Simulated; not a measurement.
## Response of MgPd to small distortions

```xyz
2
Lattice="3.1600 0.0000 0.0000 0.0000 3.1600 0.0000 0.0000 0.0000 3.1600" Properties=species:S:1:pos:R:3 pbc="T T T"
Mg    0.0000    0.0000    0.0000
Pd    1.5800    1.5800    1.5800
```

Atom numbers follow the list: Mg1, Pd2.

The cell is COD entry 1538006, as deposited and not checked against the literature; nothing was relaxed.

Spin polarisation is left out, and whether a magnetic state lies lower isn't shown here.

Method: DFT, PBEsol, all-electron PAW with datasets made for the crystal, scalar-relativistic.

Numerical set-up: a Γ-centred 12×12×12 k mesh, Fermi–Dirac smearing of 0.03 eV, cutoff 260 eV (chosen by the program for this cell), no spin polarisation.

The unchanged cell is at -1.80 GPa.

In a metal, stresses and small energies carry noise from the k mesh.

x, y and z are the Cartesian axes of the cell as listed; fractional coordinates follow a strain, and an engineering shear is twice the off-diagonal strain component.

Question: One change gave: energy change +3 meV/atom; stress change (xx, yy, zz, yz, xz, xy) 0.13, 0.13, 0.13, -1.06, -1.06, -1.06 GPa, compression positive. Which change was it?
A. equal xy, yz and zx engineering shear strains of -2 %
B. equal xy, yz and zx engineering shear strains of +1 %
C. equal xy, yz and zx engineering shear strains of +2 %
D. equal xy, yz and zx engineering shear strains of -1 %

Answer: C. For equal xy, yz and zx engineering shear strains of -2 %: energy change +3 meV/atom; stress change (xx, yy, zz, yz, xz, xy) 0.13, 0.13, 0.13, 1.18, 1.18, 1.18 GPa, compression positive. For equal xy, yz and zx engineering shear strains of -1 %: energy change under 1 meV/atom; stress change (xx, yy, zz, yz, xz, xy) 0.03, 0.03, 0.03, 0.55, 0.55, 0.55 GPa, compression positive. For equal xy, yz and zx engineering shear strains of +1 %: energy change under 1 meV/atom; stress change (xx, yy, zz, yz, xz, xy) 0.03, 0.03, 0.03, -0.51, -0.51, -0.51 GPa, compression positive.

Cost: 5 timed runs behind this (inputs of 2 atoms) needed 8.4 to 9.3 s of wall time each (median 9.3 s), on one thread of Arm Neoverse V2. Launch command: `dft run input.yaml --threads 1 --pin off --max-ram 3072MiB --backend cpu --events-out ev --progress --plain --runs-dir out`. The hosts were shared, and the program was a development build.
